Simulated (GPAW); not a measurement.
# CsBr (Pm-3m) in GPAW: notebook

Aim: see how the results for CsBr move with the level of theory and the settings. Levels: PBEsol, r2SCAN. Tasks: equation of state, band structure.

Everything below comes from runs of GPAW 26.7.0. Logs are shortened: lines on timing, memory, paths and dates and some standing lists are left out, and cuts for length are marked. The log counts tension as positive stress, the text compression.

**1. The crystal as given**

It takes space group Pm-3m (No. 221, cubic). The conventional cell has a = 4.326 Å, b = 4.326 Å, c = 4.326 Å, α = 90.00°, β = 90.00°, γ = 90.00°. Cs (site symmetry m-3m) has 8 Br at 3.75 Å as nearest neighbours. Br (site symmetry m-3m) has 8 Cs at 3.75 Å as nearest neighbours.

The cell comes from a database or a generator and needn't be the stable form of this composition.

**2. Equation of state, PBEsol**

Input file run.py:

```python
from ase import Atoms
from ase.eos import EquationOfState
from ase.io import Trajectory
from ase.units import GPa
from gpaw import GPAW, PW, setup_paths

setup_paths.insert(0, '.')

atoms = Atoms(['Cs', 'Br'],
              cell=[[4.32562222, 0.0, 0.0],
                    [0.0, 4.32562222, 0.0],
                    [0.0, 0.0, 4.32562222]],
              scaled_positions=[[0.0, 0.0, 0.0],
                                [0.5, 0.5, 0.5]],
              pbc=True)

traj = Trajectory('eos.traj', 'w')
volumes, energies = [], []
for x in [0.94, 0.96, 0.98, 1.0, 1.02, 1.04, 1.06]:
    a = atoms.copy()
    a.set_cell(atoms.cell * x**(1 / 3), scale_atoms=True)
    calc = GPAW(mode=PW(600),
                xc='PBEsol',
                kpts={'size': (6, 6, 6), 'gamma': True},
                occupations={'name': 'fermi-dirac', 'width': 0.05},
                nbands=16,
                convergence={'density': 1e-05, 'energy': 1e-05},
                maxiter=150,
                txt=f'eos-{x:.2f}.txt')
    a.calc = calc
    energies.append(a.get_potential_energy(force_consistent=True))
    volumes.append(a.get_volume())
    p = -a.get_stress()[:3].mean() / GPa
    calc.write(f'eos-{x:.2f}.gpw')
    traj.write(a)
    print(f'{x:.2f} {volumes[-1]:10.4f} A^3 {energies[-1]:14.6f} eV {p:9.3f} GPa', flush=True)

v0, e0, B = EquationOfState(volumes, energies, eos='birchmurnaghan').fit()
print(f'V0 = {v0:.4f} A^3, E0 = {e0:.6f} eV, B0 = {B / GPa:.2f} GPa')
```

Potentials or basis: PAW data sets generated in the run's folder for this functional, pw.

Launch:

```
gpaw-setup -f PBEsol Br Cs
OMP_NUM_THREADS=1 python run.py
```

Log:

```text
__  _  _
 | _ |_)|_||  |
 |__||  | ||/\| - 26.7.0

Input parameters:
  mode=PW(ecut=600.0),
  convergence={'density': 1e-05, 'energy': 1e-05},
  kpts=MonkhorstPack(size=(6, 6, 6), gamma=True),
  maxiter=150,
  nbands=16,
  occupations=Occupations(name='fermi-dirac', width=0.05),
  xc=XC(name='PBEsol')

Diagonalizing LCAO Hamiltonian
Converting LCAO to pw mode
    .---------.
   /|         |
  / |         |
 *  |         |
 |  |   Br    |
 |  .---------.
 | /         /
 |/         /
 Cs--------*

Atoms  # Å, Bohr magnetons
|   | symbol |        x |        y |        z |    initial magnetic moments |
|---|--------|----------|----------|----------|-----------------------------|
| 0 |     Cs | 0.000000 | 0.000000 | 0.000000 | ( 0.0000,  0.0000,  0.0000) |
| 1 |     Br | 2.118660 | 2.118660 | 2.118660 | ( 0.0000,  0.0000,  0.0000) |

Unit cell  # Å
| periodic |        x |        y |        z |  lengths |    angles |
|----------|----------|----------|----------|----------|-----------|
|      yes | 4.237319 | 0.000000 | 0.000000 | 4.237319 | 90.000000 |
|      yes | 0.000000 | 4.237319 | 0.000000 | 4.237319 | 90.000000 |
|      yes | 0.000000 | 0.000000 | 4.237319 | 4.237319 | 90.000000 |

Number of symmetries: 48
Symmetry operations  # r_c * U_cc + t_c -> r_c
|    | kind |            matrix            |
|----|------|------------------------------|
|  0 |  E   |  1, 0, 0,  0, 1, 0,  0, 0, 1 |
|  1 |  σ   |  1, 0, 0,  0, 1, 0,  0, 0,-1 |
|  2 |  σ   |  1, 0, 0,  0, 0, 1,  0, 1, 0 |
|  3 |  C4  |  1, 0, 0,  0, 0, 1,  0,-1, 0 |
|  4 |  C4  |  1, 0, 0,  0, 0,-1,  0, 1, 0 |
|  5 |  σ   |  1, 0, 0,  0, 0,-1,  0,-1, 0 |
|  6 |  σ   |  1, 0, 0,  0,-1, 0,  0, 0, 1 |
|  7 |  C2  |  1, 0, 0,  0,-1, 0,  0, 0,-1 |
|  8 |  σ   |  0, 1, 0,  1, 0, 0,  0, 0, 1 |
|  9 |  C2  |  0, 1, 0,  1, 0, 0,  0, 0,-1 |
| 10 |  C3  |  0, 1, 0,  0, 0, 1,  1, 0, 0 |
| 11 |  S6  |  0, 1, 0,  0, 0, 1, -1, 0, 0 |
| 12 |  S6  |  0, 1, 0,  0, 0,-1,  1, 0, 0 |
| 13 |  C3  |  0, 1, 0,  0, 0,-1, -1, 0, 0 |
| 14 |  C4  |  0, 1, 0, -1, 0, 0,  0, 0, 1 |
| 15 |  S4  |  0, 1, 0, -1, 0, 0,  0, 0,-1 |
| 16 |  C3  |  0, 0, 1,  1, 0, 0,  0, 1, 0 |
| 17 |  S6  |  0, 0, 1,  1, 0, 0,  0,-1, 0 |
| 18 |  σ   |  0, 0, 1,  0, 1, 0,  1, 0, 0 |
| 19 |  C4  |  0, 0, 1,  0, 1, 0, -1, 0, 0 |
| 20 |  C2  |  0, 0, 1,  0,-1, 0,  1, 0, 0 |
| 21 |  S4  |  0, 0, 1,  0,-1, 0, -1, 0, 0 |
| 22 |  S6  |  0, 0, 1, -1, 0, 0,  0, 1, 0 |
| 23 |  C3  |  0, 0, 1, -1, 0, 0,  0,-1, 0 |
| 24 |  S6  |  0, 0,-1,  1, 0, 0,  0, 1, 0 |
| 25 |  C3  |  0, 0,-1,  1, 0, 0,  0,-1, 0 |
| 26 |  C4  |  0, 0,-1,  0, 1, 0,  1, 0, 0 |
| 27 |  σ   |  0, 0,-1,  0, 1, 0, -1, 0, 0 |
| 28 |  S4  |  0, 0,-1,  0,-1, 0,  1, 0, 0 |
| 29 |  C2  |  0, 0,-1,  0,-1, 0, -1, 0, 0 |
| 30 |  C3  |  0, 0,-1, -1, 0, 0,  0, 1, 0 |
| 31 |  S6  |  0, 0,-1, -1, 0, 0,  0,-1, 0 |
| 32 |  C4  |  0,-1, 0,  1, 0, 0,  0, 0, 1 |
| 33 |  S4  |  0,-1, 0,  1, 0, 0,  0, 0,-1 |
| 34 |  S6  |  0,-1, 0,  0, 0, 1,  1, 0, 0 |
| 35 |  C3  |  0,-1, 0,  0, 0, 1, -1, 0, 0 |
| 36 |  C3  |  0,-1, 0,  0, 0,-1,  1, 0, 0 |
| 37 |  S6  |  0,-1, 0,  0, 0,-1, -1, 0, 0 |
| 38 |  σ   |  0,-1, 0, -1, 0, 0,  0, 0, 1 |
| 39 |  C2  |  0,-1, 0, -1, 0, 0,  0, 0,-1 |
| 40 |  σ   | -1, 0, 0,  0, 1, 0,  0, 0, 1 |
| 41 |  C2  | -1, 0, 0,  0, 1, 0,  0, 0,-1 |
| 42 |  C2  | -1, 0, 0,  0, 0, 1,  0, 1, 0 |
| 43 |  S4  | -1, 0, 0,  0, 0, 1,  0,-1, 0 |
| 44 |  S4  | -1, 0, 0,  0, 0,-1,  0, 1, 0 |
| 45 |  C2  | -1, 0, 0,  0, 0,-1,  0,-1, 0 |
| 46 |  C2  | -1, 0, 0,  0,-1, 0,  0, 0, 1 |
| 47 |  i   | -1, 0, 0,  0,-1, 0,  0, 0,-1 |

BZ-sampling:
  Number of BZ points: 216
  Number of IBZ points: 20

  Monkhorst-Pack size: [6, 6, 6]
  Monkhorst-Pack shift: [0.08333333333333333, 0.08333333333333333, 0.08333333333333333]

K-points  # in reciprocal-cell coordinates
|     |                                coordinates |     weight |
|-----|--------------------------------------------|------------|
|   0 | (  0.00000000,   0.00000000,   0.00000000) | 0.00462963 |
|   1 | (  0.16666667,   0.00000000,   0.00000000) | 0.02777778 |
|   2 | (  0.16666667,   0.16666667,   0.00000000) | 0.05555556 |
|   3 | (  0.16666667,   0.16666667,   0.16666667) | 0.03703704 |
|   4 | (  0.33333333,   0.00000000,   0.00000000) | 0.02777778 |
|   5 | (  0.33333333,   0.16666667,   0.00000000) | 0.11111111 |
|   6 | (  0.33333333,   0.16666667,   0.16666667) | 0.11111111 |
|   7 | (  0.33333333,   0.33333333,   0.00000000) | 0.05555556 |
|   8 | (  0.33333333,   0.33333333,   0.16666667) | 0.11111111 |
|   9 | (  0.33333333,   0.33333333,   0.33333333) | 0.03703704 |
| ... |                                            |            |
|  19 | (  0.50000000,   0.50000000,   0.50000000) | 0.00462963 |

Plane wave coefficients: 2562
Cutoff: 600.0 eV

Spin-components: 1 (collinear spins)
Bands:           16
Projectors:      10
Spin-degeneracy: 2
Datatype:        complex128

Parallelization:
  kpt:    1
  domain: 1
  band:   1

Density:
  Valence electrons: 16.0
  Components: 1
  Grid points: [24 24 24]
  Charge: 0.0  # |e|

Potential:
  Grid points: [24 24 24]

species:
  Cs:
    name:    Caesium
    Z:       55.0
    valence: 9
    core:    46
    charge:  0.0  # [|e|]
    compensation charges:
      type: gauss
      rc: 0.33  # [Å]
      lmax: 2
    cutoffs:
      filter: 2.06  # [Å]
      core: 2.51  # [Å]
    projectors
    | kind |    occ | energy [eV] | rcut [Å] |
    |------|--------|-------------|----------|
    |   5s |  2.000 |     -26.762 |    1.164 |
    |   6s |  1.000 |      -2.083 |    1.164 |
    |   5p |  6.000 |     -13.550 |    1.058 |
    |    p |        |      13.661 |    1.058 |
    |    d |        |       0.000 |    1.058 |

    Using partial waves for Cs as LCAO basis

  Br:
    name:    Bromine
    Z:       35.0
    valence: 7
    core:    28
    charge:  0.0  # [|e|]
    compensation charges:
      type: gauss
      rc: 0.35  # [Å]
      lmax: 2
    cutoffs:
      filter: 1.98  # [Å]
      core: 2.38  # [Å]
    projectors
    | kind |    occ | energy [eV] | rcut [Å] |
    |------|--------|-------------|----------|
    |   4s |  2.000 |     -20.120 |    1.111 |
    |   4p |  5.000 |      -7.856 |    1.111 |
    |    s |        |       7.091 |    1.111 |
    |    p |        |      19.355 |    1.111 |
    |    d |        |       0.000 |    1.111 |

    Using partial waves for Br as LCAO basis

Reference energy: -282570.426016  # eV

eigensolver:
  PPCG
  Converge bands: occupied
  niter=2

density mixing:
  MSR1-Mixer
  Pratt-step length: 0.05
  Maximum mixing coefficient: 0.75
  Old densities: 10
  SVD Regularization: 0.005
  Good broyden scale: 1.0
  Trust region scale: 1.0
  Backstep threshold: 4.0
  History deletion threshold: 6.0
  Fourier metric: weight=20.0, sigma=0.015

occupation numbers:
  Fermi-Dirac:
    width: 0.0500  # eV

poisson solver:
  ecut: 4800.0  # eV

xc functional:
  name: PBEsol with 2 nearest neighbor stencil

convergence criteria:
[... 6 lines left out ...]
|iter     | |      energy | eigst |  dens |
|---------|-|-------------|-------|-------|
|iter:   1| |   -6.629142 | -0.87 |       |
|iter:   2| |   -6.572035 | -3.04 | -1.28 |
|iter:   3| |   -6.306488 | -2.18 | -1.32 |
|iter:   4| |   -6.301029 | -3.72 | -1.78 |
|iter:   5| |   -6.300903 | -4.58 | -2.22 |
|iter:   6| |   -6.300978c| -5.21 | -2.79 |
|iter:   7| |   -6.300985c| -6.42 | -3.46 |
|iter:   8| |   -6.300986c| -7.67c| -4.05 |
|iter:   9| |   -6.300986c| -8.10c| -5.10c|

Converged in 9 steps
Energy contributions relative to reference atoms: (reference = -282570.426016)

Energy contributions:
  Kinetic:           7.264980
  Coulomb:          -6.620638
  Zero:             -0.037037
  External:          0.000000
  Xc:               -6.908291
  Entropy:          -0.000000
  Spinorbit:         0.000000
  ----------------------------
  Free energy:      -6.300986
  Extrapolated:     -6.300986

dipole moment: (-23.844039, -23.844039, -23.844039)  # |e|*Ang

Fermi level: 4.376
Eigenvalues  # (at kpt = [0.000, 0.000, 0.000])
| band index |      eig [eV] | occ [0-2] |
|------------|---------------|-----------|
|          0 |       -17.273 |     2.000 |
|          1 |       -10.004 |     2.000 |
|          2 |        -3.859 |     2.000 |
|          3 |        -3.859 |     2.000 |
|          4 |        -3.859 |     2.000 |
|          5 |         2.422 |     2.000 |
|          6 |         2.422 |     2.000 |
|          7 |         2.422 |     2.000 |
|          8 |         6.884 |     0.000 |
|          9 |         7.181 |     0.000 |
|         10 |         7.181 |     0.000 |
|         11 |        11.635 |     0.000 |
|         12 |        11.635 |     0.000 |
|         13 |        11.635 |     0.000 |
|         14 |        14.601 |     0.000 |
|         15 |        14.603 |     0.000 |

Gap: 4.462 eV
Transition (v -> c):
  (s=0, k=0, n=7, [0.00, 0.00, 0.00]) -> (s=0, k=0, n=8, [0.00, 0.00, 0.00])
No difference between direct/indirect transitions

Stress tensor  # eV/Ang^3
|         x |         y |         z |
|-----------|-----------|-----------|
| -0.000731 |  0.000000 |  0.000000 |
|  0.000000 | -0.000731 |  0.000000 |
|  0.000000 |  0.000000 | -0.000731 |

# Writing to eos-0.94.gpw (mode='')
```

It took 69 s on 1 thread of Arm Neoverse V2, shared host; peak memory 0.24 GiB.

Results:

```
Equilibrium volume                      : 38.33 Å³/atom
Bulk modulus                            : 15.7 GPa
Pressure derivative of the bulk modulus : 5.2
```

Energy against volume, from the lowest point:
| volume (Å³/atom) | energy (meV/atom) |
| --- | --- |
| 38.040 | 0.00 |
| 38.850 | 0.23 |
| 39.659 | 1.98 |
| 40.468 | 5.09 |
| 41.278 | 9.37 |
| 42.087 | 14.69 |
| 42.896 | 20.90 |

Spin-orbit coupling is left out, which matters for the levels of Cs.

**3. Band structure, r2SCAN**

Input file run.py:

```python
from ase import Atoms
from ase.dft.bandgap import bandgap
from ase.io import write
from ase.units import GPa
from gpaw import GPAW, PW

atoms = Atoms(['Cs', 'Br'],
              cell=[[4.32562222, 0.0, 0.0],
                    [0.0, 4.32562222, 0.0],
                    [0.0, 0.0, 4.32562222]],
              scaled_positions=[[0.0, 0.0, 0.0],
                                [0.5, 0.5, 0.5]],
              pbc=True)

calc = GPAW(mode=PW(600),
            xc='MGGA_X_R2SCAN+MGGA_C_R2SCAN',
            kpts={'size': (6, 6, 6), 'gamma': True},
            occupations={'name': 'fermi-dirac', 'width': 0.05},
            nbands=16,
            convergence={'density': 1e-05, 'energy': 1e-05},
            maxiter=150,
            txt='gpaw.txt')
atoms.calc = calc
energy = atoms.get_potential_energy()
forces = atoms.get_forces()
stress = atoms.get_stress()
calc.write('gs.gpw')
write('result.traj', atoms)
print(f'Energy: {energy:.6f} eV')
print('Forces (eV/A):')
print(forces.round(4))
print('Stress (GPa):', (stress / GPa).round(3))
print('Fermi level:', round(calc.get_fermi_level(), 4), 'eV')
print(f'Gap: {bandgap(calc)[0]:.4f} eV, direct: {bandgap(calc, direct=True)[0]:.4f} eV')

path = atoms.cell.bandpath('GXMGRX,MR', npoints=60, eps=1e-4)
bs_calc = calc.fixed_density(kpts=path, symmetry='off', nbands=31,
                             convergence={'bands': 'CBM+6.0', 'eigenstates': 1e-6}, txt='bands.txt')
bs = bs_calc.band_structure()
bs.write('bs.json')
print(f'Gap on the path: {bandgap(bs_calc)[0]:.4f} eV')
```

Potentials or basis: GPAW PAW data sets (gpaw-data 1.2.1), pw.

Launch:

```
OMP_NUM_THREADS=1 python run.py
```

Run time: 1.7 min. Hardware: 1 thread of Arm Neoverse V2, shared host; peak memory 0.39 GiB.

Results (log left out):

* Free energy: -31.7365 eV
* Pressure: 0.0 GPa
* Band gap on the k mesh: 5.18 eV, indirect (least direct gap 5.19 eV)
* Band gap along the path: 5.18 eV, indirect (least direct gap 5.19 eV)

Levels at the corners of the path, in eV from the valence-band top:
| point | band 6 | band 7 | band 8 | band 9 | band 10 | band 11 |
| --- | --- | --- | --- | --- | --- | --- |
| Γ | -0.01 | -0.01 | -0.01 | 5.18 | 5.43 | 5.43 |
| X | -1.25 | -0.19 | -0.19 | 6.43 | 7.84 | 8.35 |
| M | -0.58 | -0.58 | 0.00 | 5.84 | 6.11 | 7.85 |
| Γ | -0.01 | -0.01 | -0.01 | 5.18 | 5.43 | 5.43 |
| R | -1.11 | -1.11 | -1.11 | 8.88 | 8.88 | 8.88 |
| X | -1.25 | -0.19 | -0.19 | 6.43 | 7.84 | 8.35 |
| M | -0.58 | -0.58 | 0.00 | 5.84 | 6.11 | 7.85 |
| R | -1.11 | -1.11 | -1.11 | 8.88 | 8.88 | 8.88 |

Caveat: the PAW data sets were made with another functional, which shifts forces and pressure a little; spin-orbit coupling is left out, which moves the levels of the heavy elements. r2SCAN opens gaps a little over a GGA but as a rule still falls short of measured ones.

**4. The reference run**

An earlier run on the cell as given: functional PBE; potentials or basis GPAW PAW data sets (gpaw-data 1.2.1); cutoff 600 eV; basis pw; k mesh 6 × 6 × 6; occupations fermi-dirac, width 0.05 eV; no spin polarisation.

* Pressure: 0.6 GPa
* Band gap on the k mesh: 4.42 eV, indirect (least direct gap 4.43 eV)

**5. The runs side by side**

| task | level | potentials or basis | band path | band points | gap on the mesh (eV) | pressure (GPa) |
| --- | --- | --- | --- | --- | --- | --- |
| equation of state | PBEsol | PAW data sets generated in the run's folder for this functional, pw | - | - | - | - |
| band structure | r2SCAN | GPAW PAW data sets (gpaw-data 1.2.1), pw | GXMGRX,MR | 60 | 5.18 | 0.0 |
| single point | PBE | GPAW PAW data sets (gpaw-data 1.2.1), pw | - | - | 4.42 | 0.6 |

Alike in all rows: no spin polarisation; cell as given; k mesh 6 × 6 × 6; cutoff (eV) 600; smearing fermi-dirac 0.05 eV.

Caveats: spin-orbit coupling is left out, which moves the levels of the heavy elements (some runs); the PAW data sets were made with another functional, which shifts forces and pressure a little (some runs).

Absolute energies hang on the potentials; compare differences alone.
